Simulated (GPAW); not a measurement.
Mo2C:

```
Mo C
1.0
     3.05605    0.00000    0.00000
    -1.52802    2.64662    0.00000
     0.00000    0.00000    4.63896
Mo C
2 1
Direct
  0.66667 0.33333 0.75023
  0.33333 0.66667 0.24977
  0.00000 0.00000 0.50000
```

The cell comes from a database or a generator and needn't be the stable form of this composition.

Base run:

* Program: GPAW 26.7.0
* Functional: PBEsol
* Potentials or basis: PAW data sets generated in the run's folder for this functional
* Cutoff: 800 eV
* Basis: pw
* k mesh: 7 × 7 × 4
* Occupations: fermi-dirac, width 0.05 eV
* Spin: no spin polarisation

Its results: pressure -6.1 GPa; largest force 0.087 eV/Å.

Q: The run is repeated on the same cell with these changes: hubbard terms from none to Mo d U = 4 eV. What comes out?

A: Pressure -5.0 GPa; largest force 0.043 eV/Å.

Caveats: U without spin polarisation on a metal has little footing (some runs); the U is typed as a test and isn't derived for this compound (some runs).

Wall time of the runs with 3 atoms in the input: PBEsol band structure, 64 s; PBEsol+U band structure, 73 s. They ran on one thread of Arm Neoverse V1. The times give a sense of scale, and aren't a controlled comparison. The hosts were shared, so the times are rough.
